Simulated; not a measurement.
**Calculated electrostatic potentials at the S nuclei for Zn₃P₂S₈**

Cell: a computed structure from the Materials Project (it need not be an observed phase), taken as it stands.

Space group P-4n2 (No. 118); a = 7.9056, c = 9.2019 Å.

```
site  Wyckoff  site symmetry       x       y       z
 Zn1       4h            2..  0.5000  0.0000  0.4819
 Zn5       2b           -4..  0.5000  0.5000  0.0000
   P       4g            ..2  0.7434  0.2434  0.2500
 S11       8i              1  0.2478  0.5231  0.1384
 S17       8i              1  0.7643  0.0335  0.1254
```

One atom of each set is listed.

Method: Kohn–Sham DFT, PBE, plane waves and PAW, scalar-relativistic, 420 eV cutoff, Γ-centred 4×4×3 k-points, Fermi–Dirac smearing 0.02 eV.

The potential at a nucleus is that of all electrons and the other nuclei. A higher potential binds the core electrons more strongly, so differences between sites of one element are the initial-state part of core-level shifts.

Task: Rank the S sites by the potential at the nucleus, lowest first, and give each against the lowest.
A. S17: 1 P at 2.02 Å, 1 Zn at 2.33 Å, angle 105°
B. S11: 1 P at 2.11 Å, 2 Zn at 2.37–2.44 Å

Result: A (0.00 V), B (0.53 V).

The run behind this (26 atoms in its input) took 2.3 min (wall time) on one thread of Arm Neoverse V2. The command was `dft run input.yaml --threads 1 --pin off --max-ram 2560MiB --backend cpu --events-out ev --progress --plain --runs-dir out`. The host was shared, and the program was a development build.
